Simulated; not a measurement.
**Cu₂WS₄: a line through an energy map**

Aim: follow the energy of Cu2WS4 (P-42m, No. 111; 7 atoms in the cell) along one coordinate, shift of S4 along [-1 1 0], with the other held at volume per atom at fixed shape = 21.78 Å³.

Computed with an electronic-structure code (DFT PBE+D3(BJ), scalar-relativistic, plane waves, PAW, unless a step's input says otherwise).

39 further runs of the same task are left out: 39 set aside as unsound or not needed.

### 1 Starting point

It takes space group P-42m (No. 111, tetragonal). Conventional cell: a = 5.379 Å, b = 5.379 Å, c = 5.066 Å, α = 90.00°, β = 90.00°, γ = 90.00°. Cu (site symmetry 222) is surrounded by 4 S at 2.30 Å. Around W (site symmetry -42m) lie 4 S at 2.24 Å. S (site symmetry m) is surrounded by 1 W at 2.24 Å and 2 Cu at 2.30 Å.

Coordinates:

```xyz
7
Lattice="5.3792 0.0000 0.0000 0.0000 5.3792 0.0000 0.0000 0.0000 5.0661" Properties=species:S:1:pos:R:3 pbc="T T T"
Cu    0.0000    2.6896    0.0000
Cu    2.6896    0.0000    0.0000
W     0.0000    0.0000    0.0000
S     1.2933    4.0859    1.2993
S     4.0859    4.0859    3.7669
S     1.2933    1.2933    3.7669
S     4.0859    1.2933    1.2993
```

It goes back to an entry of the Materials Project, which need not be the stable form.

It is the result of an earlier relaxation at this level (volume 20.94 Å³/atom; gap on the mesh: 1.24 eV).

### 2 What is varied

Atoms count from 1 in the order of the input.

The energy is mapped over a free internal coordinate and the cell.

- shift of S4 along [-1 1 0], its symmetry partners moved as symmetry demands (measured in the relaxed cell): 9 values from −0.269 to 0.269 Å
- volume per atom at fixed shape: 9 values from 19.27 to 22.62 Å³

Nothing else is relaxed (all other coordinates fixed). Energies count from the relaxed crystal. Points are written as (first, second).

### 3 The run at (−0.269 Å, 21.78 Å³)

input.yaml reads:

```yaml
crystal:
  lattice:
    - [5.4499408175, 0.0, 0.0]
    - [0.0, 5.4499408175, 0.0]
    - [0.0, 0.0, 5.1327770754]
  atoms:
    - { symbol: Cu, position: [0.0, 0.5, 0.0] }
    - { symbol: Cu, position: [0.5, 0.0, 0.0] }
    - { symbol: W, position: [0.0, 0.0, 0.0] }
    - { symbol: S, position: [0.2757816405, 0.7242183595, 0.2564612487] }
    - { symbol: S, position: [0.7242183595, 0.7242183595, 0.7435387513] }
    - { symbol: S, position: [0.2757816405, 0.2757816405, 0.7435387513] }
    - { symbol: S, position: [0.7242183595, 0.2757816405, 0.2564612487] }
basis:
  ecutwfc: 520.0
kpoints:
  mp_grid: { grid: [6, 6, 6] }
hamiltonian:
  xc: pbe
  dispersion: d3bj
scf:
  occupations: { method: gaussian, width: 0.05 }
output:
  forces: true
  stress: true
  eigenvalues: true
  write_density: true
  write_potential: true
  elf: true
  volumetric_format: npy
```

On the command line:

```sh
> dft run input.yaml --threads 4 --pin off --max-ram 8192MiB --backend cpu --events-out ev --progress --plain --runs-dir out
```

The log of the run (excerpt; [...] marks lines left out):

```text
Warning: RAYON_NUM_THREADS=4 ignored (pool sized by the plan → 4); use --threads N
[...]
Pseudopotentials: kind: paw
Pseudopotential: Cu, paw, valence charge 19, recommended cutoff 420 eV (normal), Cu.paw
Pseudopotential: W, paw, valence charge 14, recommended cutoff 420 eV (normal), W.paw
Pseudopotential: S, paw, valence charge 6, recommended cutoff 420 eV (normal), S.paw
Functional definition: PBE
[...]
Crystal: 7 atoms, lattice volume = 152.453 Å³
Basis set: ecut = 520 eV, 4119 PW (Γ), exchange–correlation on 90×90×80 points (8 copies of the dense FFT grid, shifted against one another)
Bands: 46, of which v1, the nominal top of the filled ones, is band 38 counted from 1 (37 counted from 0)
Symmetry: 8 space group operations
Space group: P-42m (ITA 111), of the structure as read, at distance tolerance 5.3e-5 Å
k-points: 40 of 216 (time reversal used)
[...]
SCF iter   1: F=—  HF=-27246.638226 eV  |F-HF|=—  |Δ(HF+E_count)|=         —  Δρ=2.60e-3  dr2=9.80e-3  ethr=1.77e-3  ⟨swp⟩=7.2  Hψ=7359  notcnv=0
[...]
SCF iter   9: F=-27246.640471 eV  HF=-27246.640471 eV  |F-HF|=1.25e-8  |Δ(HF+E_count)|=   1.72e-9  Δρ=4.35e-6  dr2=2.40e-8  ethr=1.32e-10  ⟨swp⟩=11.7  Hψ=13065  notcnv=0
[...]
SCF converged after 9 iterations
Free energy (F): -27246.640471 eV
[...]
E sigma→0 (E₀):  -27246.640471 eV
Fermi energy:    7.091610 eV
[...]
--- Forces (eV/Å), atoms counted from 1 ---
  atom   1  Cu    -0.00000000     0.00000000     0.00000000
  atom   2  Cu    -0.00000000     0.00000000     0.00000000
  atom   3  W      0.00000000     0.00000000     0.00000000
  atom   4  S     -2.10470331     2.10470331    -1.59576089
  atom   5  S      2.10470331     2.10470331     1.59576089
  atom   6  S     -2.10470331    -2.10470331     1.59576089
  atom   7  S      2.10470331    -2.10470331    -1.59576089
[...]
--- Stress (GPa, compression-positive) ---
      -13.322476       0.000000       0.000000
        0.000000     -13.322476      -0.000000
        0.000000      -0.000000      -9.637879
  P = ⅓ Tr σ = -12.0943 GPa (-120.943 kbar)
--- Band table (eV; the first three rows and the last of 40) ---
[...]
```

It took 10 s on 4 threads of Arm Neoverse V2, shared host; peak memory 0.69 GiB.

Density in a lattice plane of the grid's cell (edges 5.45 and 5.45 Å, at 0.000 of the third edge), which holds Cu and W.

Values in e/Å³, 12 rows by 12 columns:
```
 4.87  3.24  0.66  0.27  0.42  3.53 13.10  3.53  0.42  0.27  0.66  3.24
 1.11  0.66  0.31  0.24  0.25  0.39  0.63  0.39  0.25  0.24  0.31  0.66
 0.32  0.27  0.24  0.23  0.20  0.15  0.15  0.15  0.20  0.23  0.24  0.27
 0.69  0.42  0.25  0.20  0.15  0.09  0.07  0.09  0.15  0.20  0.25  0.42
13.00  3.53  0.39  0.15  0.09  0.05  0.03  0.05  0.09  0.15  0.39  3.53
70.00 13.10  0.63  0.15  0.07  0.03  0.01  0.03  0.07  0.15  0.63 13.10
13.00  3.53  0.39  0.15  0.09  0.05  0.03  0.05  0.09  0.15  0.39  3.53
 0.69  0.42  0.25  0.20  0.15  0.09  0.07  0.09  0.15  0.20  0.25  0.42
 0.32  0.27  0.24  0.23  0.20  0.15  0.15  0.15  0.20  0.23  0.24  0.27
 1.11  0.66  0.31  0.24  0.25  0.39  0.63  0.39  0.25  0.24  0.31  0.66
 4.87  3.24  0.66  0.27  0.42  3.53 13.10  3.53  0.42  0.27  0.66  3.24
 3.53  4.87  1.11  0.32  0.69 13.00 70.00 13.00  0.69  0.32  1.11  4.87
```
Columns run along the first of these edges and rows up along the second, over one cell in 12 and 12 even steps from the bottom left corner. Atoms in the plane (fractional): Cu at (0.00, 0.50), Cu at (0.50, 0.00), W at (0.00, 0.00).

ELF in the same plane.

Ten even steps from ' ' (0.00) to '@' (0.93):
```
--++##**--::--::..::--**##**--::..::--::--**##++
####**==::::----::..::------::..::----::::==**##
++==--::::--==--::..............::--==--::::--==
::::::::--==++==--::..........::--==++==--::::::
--------==++++++==--::......::--==++++++==------
::::::----==++++==--::......::--==++++==----::::
........::--====--::..      ..::--====--::......
--::::....::::::::..          ..::::::::....::::
##**--::..........              ..........::--**
@@%%==::........                  ........::==%%
##**--::..........              ..........::--**
--::::....::::::::..          ..::::::::....::::
........::--====--::..      ..::--====--::......
::::::----==++++==--::......::--==++++==----::::
--------==++++++==--::......::--==++++++==------
::::::::--==++==--::..........::--==++==--::::::
++==--::::--==--::..............::--==--::::--==
####**==::::----::..::------::..::----::::==**##
--++##**--::--::..::--**##**--::..::--::--**##++
  ::****==::--::..::==%%@@%%==::..::--::==****::
```
Columns run along the first of these edges and rows up along the second, over one cell in 24 and 20 even steps from the bottom left corner. Atoms in the plane (fractional): Cu at (0.00, 0.50), Cu at (0.50, 0.00), W at (0.00, 0.00).

Both are smooth fields of the valence electrons: close to the nuclei they are not physical.

Outside the cores ELF peaks at 0.93 beside S, off the lines to its neighbours, 0.9 Å from S.

That is 308 meV/atom from the zero.

### 4 The run at (−0.202 Å, 21.78 Å³)

input.yaml reads:

```yaml
crystal:
  lattice:
    - [5.4499408175, 0.0, 0.0]
    - [0.0, 5.4499408175, 0.0]
    - [0.0, 0.0, 5.1327770754]
  atoms:
    - { symbol: Cu, position: [0.0, 0.5, 0.0] }
    - { symbol: Cu, position: [0.5, 0.0, 0.0] }
    - { symbol: W, position: [0.0, 0.0, 0.0] }
    - { symbol: S, position: [0.2669480174, 0.7330519826, 0.2564612487] }
    - { symbol: S, position: [0.7330519826, 0.7330519826, 0.7435387513] }
    - { symbol: S, position: [0.2669480174, 0.2669480174, 0.7435387513] }
    - { symbol: S, position: [0.7330519826, 0.2669480174, 0.2564612487] }
basis:
  ecutwfc: 520.0
kpoints:
  mp_grid: { grid: [6, 6, 6] }
hamiltonian:
  xc: pbe
  dispersion: d3bj
scf:
  occupations: { method: gaussian, width: 0.05 }
output:
  forces: true
  stress: true
  eigenvalues: true
```

On the command line:

```sh
> dft run input.yaml --threads 4 --pin off --max-ram 8192MiB --backend cpu --events-out ev --progress --plain --runs-dir out
```

The log of the run (excerpt; [...] marks lines left out):

```text
Warning: RAYON_NUM_THREADS=4 ignored (pool sized by the plan → 4); use --threads N
[...]
[... 5 set-up lines as earlier in the session ...]
[...]
Crystal: 7 atoms, lattice volume = 152.453 Å³
Basis set: ecut = 520 eV, 4119 PW (Γ), exchange–correlation on 90×90×80 points (8 copies of the dense FFT grid, shifted against one another)
Bands: 46, of which v1, the nominal top of the filled ones, is band 38 counted from 1 (37 counted from 0)
[... 2 set-up lines as earlier in the session ...]
k-points: 40 of 216 (time reversal used)
[...]
SCF iter   8: F=-27247.396359 eV  HF=-27247.396359 eV  |F-HF|=2.27e-8  |Δ(HF+E_count)|=   4.96e-7  Δρ=4.42e-6  dr2=4.16e-8  ethr=1.32e-10  ⟨swp⟩=7.2  Hψ=7893  notcnv=0
[...]
SCF converged after 8 iterations
Free energy (F): -27247.396359 eV
[...]
E sigma→0 (E₀):  -27247.396359 eV
Fermi energy:    7.146669 eV
[...]
--- Forces (eV/Å), atoms counted from 1 ---
  atom   1  Cu     0.00000000     0.00000000     0.00000000
  atom   2  Cu    -0.00000000     0.00000000     0.00000000
  atom   3  W      0.00000000     0.00000000     0.00000000
  atom   4  S     -1.80711721     1.80711721    -1.46843694
  atom   5  S      1.80711721     1.80711721     1.46843694
  atom   6  S     -1.80711721    -1.80711721     1.46843694
  atom   7  S      1.80711721    -1.80711721    -1.46843694
[...]
--- Stress (GPa, compression-positive) ---
      -11.566806       0.000000       0.000000
        0.000000     -11.566806      -0.000000
        0.000000      -0.000000      -8.826141
  P = ⅓ Tr σ = -10.6533 GPa (-106.533 kbar)
--- Band table (eV; the first three rows and the last of 40) ---
[...]
```

Run time: 7.5 s. Hardware: 4 threads of Arm Neoverse V2, shared host; peak memory 0.69 GiB.

That is 200 meV/atom from the zero.

### 5 Grid point (−0.135 Å, 21.78 Å³)

input.yaml reads:

```yaml
crystal:
  lattice:
    - [5.4499408175, 0.0, 0.0]
    - [0.0, 5.4499408175, 0.0]
    - [0.0, 0.0, 5.1327770754]
  atoms:
    - { symbol: Cu, position: [0.0, 0.5, 0.0] }
    - { symbol: Cu, position: [0.5, 0.0, 0.0] }
    - { symbol: W, position: [0.0, 0.0, 0.0] }
    - { symbol: S, position: [0.2581012489, 0.7418987511, 0.2564612487] }
    - { symbol: S, position: [0.7418987511, 0.7418987511, 0.7435387513] }
    - { symbol: S, position: [0.2581012489, 0.2581012489, 0.7435387513] }
    - { symbol: S, position: [0.7418987511, 0.2581012489, 0.2564612487] }
basis:
  ecutwfc: 520.0
kpoints:
  mp_grid: { grid: [6, 6, 6] }
hamiltonian:
  xc: pbe
  dispersion: d3bj
scf:
  occupations: { method: gaussian, width: 0.05 }
output:
  forces: true
  stress: true
  eigenvalues: true
```

On the command line:

```sh
> dft run input.yaml --threads 4 --pin off --max-ram 8192MiB --backend cpu --events-out ev --progress --plain --runs-dir out
```

The log of the run (excerpt; [...] marks lines left out):

```text
[...]
SCF converged after 9 iterations
Free energy (F): -27248.022069 eV
[...]
E sigma→0 (E₀):  -27248.022069 eV
Fermi energy:    7.185320 eV
[...]
--- Forces (eV/Å), atoms counted from 1 ---
  atom   1  Cu     0.00000000     0.00000000     0.00000000
  atom   2  Cu    -0.00000000     0.00000000     0.00000000
  atom   3  W      0.00000000     0.00000000     0.00000000
  atom   4  S     -1.42152735     1.42152735    -1.25726941
  atom   5  S      1.42152735     1.42152735     1.25726941
  atom   6  S     -1.42152735    -1.42152735     1.25726941
  atom   7  S      1.42152735    -1.42152735    -1.25726941
[...]
--- Stress (GPa, compression-positive) ---
       -9.414425       0.000000       0.000000
        0.000000      -9.414425      -0.000000
        0.000000      -0.000000      -7.536286
  P = ⅓ Tr σ = -8.7884 GPa (-87.884 kbar)
--- Band table (eV; the first three rows and the last of 40) ---
[...]
```

Wall time 8.1 s (4 threads of Arm Neoverse V2, shared host); peak memory 0.69 GiB.

That is 110 meV/atom from the zero.

### 6 Grid point (−0.067 Å, 21.78 Å³)

input.yaml reads:

```yaml
crystal:
  lattice:
    - [5.4499408175, 0.0, 0.0]
    - [0.0, 5.4499408175, 0.0]
    - [0.0, 0.0, 5.1327770754]
  atoms:
    - { symbol: Cu, position: [0.0, 0.5, 0.0] }
    - { symbol: Cu, position: [0.5, 0.0, 0.0] }
    - { symbol: W, position: [0.0, 0.0, 0.0] }
    - { symbol: S, position: [0.2492544805, 0.7507455195, 0.2564612487] }
    - { symbol: S, position: [0.7507455195, 0.7507455195, 0.7435387513] }
    - { symbol: S, position: [0.2492544805, 0.2492544805, 0.7435387513] }
    - { symbol: S, position: [0.7507455195, 0.2492544805, 0.2564612487] }
basis:
  ecutwfc: 520.0
kpoints:
  mp_grid: { grid: [6, 6, 6] }
hamiltonian:
  xc: pbe
  dispersion: d3bj
scf:
  occupations: { method: gaussian, width: 0.05 }
output:
  forces: true
  stress: true
  eigenvalues: true
```

On the command line:

```sh
> dft run input.yaml --threads 4 --pin off --max-ram 8192MiB --backend cpu --events-out ev --progress --plain --runs-dir out
```

The log of the run (excerpt; [...] marks lines left out):

```text
[...]
SCF converged after 8 iterations
Free energy (F): -27248.479734 eV
[...]
E sigma→0 (E₀):  -27248.479734 eV
Fermi energy:    7.222978 eV
[...]
--- Forces (eV/Å), atoms counted from 1 ---
  atom   1  Cu     0.00000000     0.00000000     0.00000000
  atom   2  Cu    -0.00000000     0.00000000     0.00000000
  atom   3  W      0.00000000     0.00000000     0.00000000
  atom   4  S     -0.93294815     0.93294815    -0.94221645
  atom   5  S      0.93294815     0.93294815     0.94221645
  atom   6  S     -0.93294815    -0.93294815     0.94221645
  atom   7  S      0.93294815    -0.93294815    -0.94221645
[...]
--- Stress (GPa, compression-positive) ---
       -6.833545       0.000000       0.000000
        0.000000      -6.833545      -0.000000
        0.000000      -0.000000      -5.663812
  P = ⅓ Tr σ = -6.4436 GPa (-64.436 kbar)
--- Band table (eV; the first three rows and the last of 40) ---
[...]
```

Wall time 6.6 s (4 threads of Arm Neoverse V2, shared host); peak memory 0.67 GiB.

That is 45 meV/atom from the zero.

### 7 The run at (0.000 Å, 21.78 Å³)

input.yaml reads:

```yaml
crystal:
  lattice:
    - [5.4499408175, 0.0, 0.0]
    - [0.0, 5.4499408175, 0.0]
    - [0.0, 0.0, 5.1327770754]
  atoms:
    - { symbol: Cu, position: [0.0, 0.5, 0.0] }
    - { symbol: Cu, position: [0.5, 0.0, 0.0] }
    - { symbol: W, position: [0.0, 0.0, 0.0] }
    - { symbol: S, position: [0.2404208574, 0.7595791426, 0.2564612487] }
    - { symbol: S, position: [0.7595791426, 0.7595791426, 0.7435387513] }
    - { symbol: S, position: [0.2404208574, 0.2404208574, 0.7435387513] }
    - { symbol: S, position: [0.7595791426, 0.2404208574, 0.2564612487] }
basis:
  ecutwfc: 520.0
kpoints:
  mp_grid: { grid: [6, 6, 6] }
hamiltonian:
  xc: pbe
  dispersion: d3bj
scf:
  occupations: { method: gaussian, width: 0.05 }
output:
  forces: true
  stress: true
  eigenvalues: true
```

On the command line:

```sh
> dft run input.yaml --threads 4 --pin off --max-ram 8192MiB --backend cpu --events-out ev --progress --plain --runs-dir out
```

The log of the run (excerpt; [...] marks lines left out):

```text
[...]
SCF converged after 8 iterations
Free energy (F): -27248.726013 eV
[...]
E sigma→0 (E₀):  -27248.726013 eV
Fermi energy:    7.260672 eV
[...]
--- Forces (eV/Å), atoms counted from 1 ---
  atom   1  Cu     0.00000000     0.00000000     0.00000000
  atom   2  Cu    -0.00000000     0.00000000     0.00000000
  atom   3  W      0.00000000     0.00000000     0.00000000
  atom   4  S     -0.32420235     0.32420235    -0.49971507
  atom   5  S      0.32420235     0.32420235     0.49971507
  atom   6  S     -0.32420235    -0.32420235     0.49971507
  atom   7  S      0.32420235    -0.32420235    -0.49971507
[...]
--- Stress (GPa, compression-positive) ---
       -3.795714       0.000000       0.000000
        0.000000      -3.795714       0.000000
        0.000000      -0.000000      -3.086625
  P = ⅓ Tr σ = -3.5594 GPa (-35.594 kbar)
--- Band table (eV; the first three rows and the last of 40) ---
[...]
```

Run time: 7.1 s. Hardware: 4 threads of Arm Neoverse V2, shared host; peak memory 0.67 GiB.

That is 10 meV/atom from the zero.

### 8 Grid point (0.135 Å, 21.78 Å³)

input.yaml reads:

```yaml
crystal:
  lattice:
    - [5.4499408175, 0.0, 0.0]
    - [0.0, 5.4499408175, 0.0]
    - [0.0, 0.0, 5.1327770754]
  atoms:
    - { symbol: Cu, position: [0.0, 0.5, 0.0] }
    - { symbol: Cu, position: [0.5, 0.0, 0.0] }
    - { symbol: W, position: [0.0, 0.0, 0.0] }
    - { symbol: S, position: [0.2227404659, 0.7772595341, 0.2564612487] }
    - { symbol: S, position: [0.7772595341, 0.7772595341, 0.7435387513] }
    - { symbol: S, position: [0.2227404659, 0.2227404659, 0.7435387513] }
    - { symbol: S, position: [0.7772595341, 0.2227404659, 0.2564612487] }
basis:
  ecutwfc: 520.0
kpoints:
  mp_grid: { grid: [6, 6, 6] }
hamiltonian:
  xc: pbe
  dispersion: d3bj
scf:
  occupations: { method: gaussian, width: 0.05 }
output:
  forces: true
  stress: true
  eigenvalues: true
```

On the command line:

```sh
> dft run input.yaml --threads 4 --pin off --max-ram 8192MiB --backend cpu --events-out ev --progress --plain --runs-dir out
```

The log of the run (excerpt; [...] marks lines left out):

```text
[...]
SCF converged after 8 iterations
Free energy (F): -27248.376379 eV
[...]
E sigma→0 (E₀):  -27248.376379 eV
Fermi energy:    7.421718 eV
[...]
--- Forces (eV/Å), atoms counted from 1 ---
  atom   1  Cu    -0.00000000     0.00000000     0.00000000
  atom   2  Cu    -0.00000000     0.00000000     0.00000000
  atom   3  W      0.00000000     0.00000000     0.00000000
  atom   4  S      1.34032591    -1.34032591     0.88951649
  atom   5  S     -1.34032591    -1.34032591    -0.88951649
  atom   6  S      1.34032591     1.34032591    -0.88951649
  atom   7  S     -1.34032591     1.34032591     0.88951649
[...]
--- Stress (GPa, compression-positive) ---
        3.796180       0.000000       0.000000
        0.000000       3.796180      -0.000000
        0.000000      -0.000000       4.824488
  P = ⅓ Tr σ = 4.1389 GPa (41.389 kbar)
--- Band table (eV; the first three rows and the last of 40) ---
[...]
```

It took 7.2 s on 4 threads of Arm Neoverse V2, shared host; peak memory 0.67 GiB.

Energy on the map's scale: 60 meV/atom.

(Continued in part 2 of 2.)
